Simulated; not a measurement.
The cell is LiH2N (I-4) from a database of computed structures; cell and atoms were relaxed with r2SCAN. Li has 4 N at 2.19 Å and 4 H at 2.32 Å; Li has 4 N at 2.04–2.19 Å and 2 H at 2.17 Å; Li has 4 N at 2.04 Å and 4 H at 2.33 Å; H has 1 N at 1.02 Å and 1 Li at 2.17 Å; H has 1 N at 1.02 Å and 2 Li at 2.32–2.33 Å; N has 2 H at 1.02 Å and 4 Li at 2.04–2.19 Å.

Space group I-4 (No. 82). a = 4.942 Å, b = 4.942 Å, c = 10.246 Å, α = 90.00°, β = 90.00°, γ = 90.00°

| atom | site | symmetry | x | y | z |
| --- | --- | --- | --- | --- | --- |
| Li | 2d | -4.. | 0.5000 | 0.0000 | 0.2500 |
| Li | 4f | 2.. | 0.5000 | 0.0000 | 0.4936 |
| Li | 2a | -4.. | 0.0000 | 0.0000 | 0.0000 |
| H | 8g | 1 | 0.0839 | 0.8332 | 0.3747 |
| H | 8g | 1 | 0.2704 | 0.6102 | 0.3085 |
| N | 8g | 1 | 0.7309 | 0.2551 | 0.3840 |

4 runs of a plane-wave code on this cell differ in the functional (and in the settings that go with it). Levels are in eV from each run's valence top; v1 is the last filled band, c1 the first empty one.

Run A, mean stress 0.0 GPa (compression positive):
```
point     v5     v3     v1    c1    c2    c3
    Γ  -2.35  -0.23  -0.19  4.88  6.54  8.21
    X  -2.12  -0.48   0.00  7.12  7.96  7.97
    P  -2.14  -0.54  -0.01  7.16  7.91  7.97
```

Run B, mean stress +2.3 GPa (compression positive):
```
point     v5     v3     v1    c1    c2    c3
    Γ  -2.20  -0.21  -0.19  3.40  5.09  6.73
    X  -2.00  -0.44   0.00  5.53  6.33  6.37
    P  -2.02  -0.51  -0.01  5.56  6.27  6.37
```

Run C, mean stress 0.0 GPa (compression positive):
```
point     v5     v3     v1    c1    c2    c3
    Γ  -2.36  -0.23  -0.19  5.62  7.28  8.96
    X  -2.12  -0.48   0.00  7.89  8.73  8.74
    P  -2.14  -0.55  -0.01  7.92  8.67  8.73
```

Run D, mean stress 0.0 GPa (compression positive):
```
point     v5     v3     v1    c1    c2    c3
    Γ  -2.27  -0.22  -0.19  3.88  5.60  7.26
    X  -2.07  -0.45   0.00  6.09  6.96  6.97
    P  -2.09  -0.51  -0.01  6.13  6.89  6.98
```

Q: Match the runs to PBE, r2SCAN, HSE06, PBE0.

A: A is HSE06, B is PBE, C is PBE0, D is r2SCAN. In order of the gap: PBE 3.40, r2SCAN 3.88, HSE06 4.88, PBE0 5.62 eV.

Calculated for a static, non-magnetic cell.

The program warns that its thresholds are loose for a hybrid's stress.

The meshes of the hybrids are coarse, so their gaps aren't converged to the digits shown.

Wall-clock times with 16 atoms in the input: PBE band structure, 5.1 s; r2SCAN single point, 8.8 s; PBE relaxation, 12 s; r2SCAN relaxation, 13 s; PBE0 single point, 53 s; HSE06 single point, 54 s. They ran on one NVIDIA H100 GPU, with 2 threads of AMD EPYC 7R13 (Zen 3). The times give a sense of scale, and aren't a controlled comparison. The hosts were shared with other jobs. The program was a development build.
